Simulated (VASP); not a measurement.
The system is LaN.

```
La N
1.0
     0.00000    2.64500    2.64500
     2.64500    0.00000    2.64500
     2.64500    2.64500    0.00000
La N
1 1
Cartesian
  0.0000 0.0000 0.0000
  2.6450 2.6450 2.6450
```

```yaml
Program: VASP 6.6.1
Task: single point
Functional: PBE
Potentials_or_basis: VASP PAW PBE potentials, release 64 (La, N)
Cutoff: 520 eV
k_mesh: 9 × 9 × 9
Occupations: fermi-dirac, width 0.05 eV
Spin: no spin polarisation
```

On this cell: pressure 1.1 GPa; largest force zero by symmetry; band gap on the k mesh none (metal or under the smearing width).

The same run follows on a disturbed copy (atoms moved at random, drawn with an rms of 0.05 Å):

```
La N
1.0
     0.00000    2.64500    2.64500
     2.64500    0.00000    2.64500
     2.64500    2.64500    0.00000
La N
1 1
Direct
  0.01143 0.98944 0.98186
  0.50031 0.48871 0.50546
```

Q: What does the disturbed cell give?

A: The energy (extrapolated to zero smearing) moves by -2.9 meV/atom; pressure 1.2 GPa; largest force 0.116 eV/Å; band gap on the k mesh 0.16 eV, indirect (least direct gap 0.31 eV).

Forces in eV/Å, atoms in the order of the input:
```
La  -0.088 -0.054  0.051
N    0.088  0.054 -0.051
```

Stress tensor (GPa, compression positive):
```
 1.49 -0.01  0.01
-0.01  1.11  0.01
 0.01  0.01  1.10
```

The energy falls, though the first cell shows no forces: that form is unstable against this distortion, unless noise or another electronic state is at work.

Caveats: spin-orbit coupling is left out, which moves the levels of the heavy elements (some runs); an odd mesh through Γ misses points on the zone boundary, where band edges often lie (some runs).

Timing: of two timed runs behind this (PBE single point; inputs of 2 atoms), the shorter took 24 s of wall time and the longer 3.1 min, on one MPI rank of Intel Xeon Platinum 8488C (Sapphire Rapids). Launch command: `mpirun -np 1 vasp_std > vasp.out`. The hosts were shared with other jobs, which can slow a run.
